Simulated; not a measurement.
**LuH$_{2}$: levels along high-symmetry lines**

```yaml
crystal:
  lattice:
    - [0.00000, 2.51650, 2.51650]
    - [2.51650, 0.00000, 2.51650]
    - [2.51650, 2.51650, 0.00000]
  atoms:
    - { symbol: Lu, position: [0.00000, 0.00000, 0.00000] }
    - { symbol: H, position: [0.25000, 0.25000, 0.25000] }
    - { symbol: H, position: [0.75000, 0.75000, 0.75000] }
```

Atoms are numbered in the order listed.

The cell is COD entry 9009021, as deposited and not checked against the literature; nothing was relaxed.

Spin–orbit coupling is left out, though it moves levels of the heavy atoms by tenths of an eV or more.

The calculation used DFT, PBE, all-electron LAPW, scalar-relativistic.

Numerical set-up: a Γ-centred 9×9×9 k mesh, Fermi–Dirac smearing of 0.01 eV, basis error target 1 meV/atom, no spin polarisation.

Points in fractions of the reciprocal vectors of this cell: Γ (0, 0, 0), X (0.5, 0, 0.5), U (0.625, 0.25, 0.625), K (0.375, 0.375, 0.75), L (0.5, 0.5, 0.5), W (0.5, 0.25, 0.75). The path joins them by straight lines in the order Γ–X–U–K–Γ–L–W–X; legs that retrace an earlier one aren't tabulated. Energies are in eV from the Fermi level.

Task: List the levels at Γ between -8 and 3 eV.

Result: -5.27, -4.96 (×3), -4.89 (×3), -0.62, 1.42 (×3).

Task: List the levels at L between -8 and 3 eV.

Result: -6.66, -5.26, -4.96 (×2), -4.94, -4.91 (×2), -4.89, -3.96, 1.49 (×2).

Task: List the levels at U between -8 and 3 eV.

Result: -5.39, -5.23, -4.97, -4.95, -4.94, -4.92, -4.91, -4.82, -4.27, -1.39.

Task: What is the band gap?

Result: none: with an odd electron count and no spin polarisation the bands can't all be full, a metal in this set-up (spin order or a larger cell could open a gap).

Run time: the run behind this (3 atoms in its input) took 11 s of wall time on one thread (processor not recorded). The program was a development build.
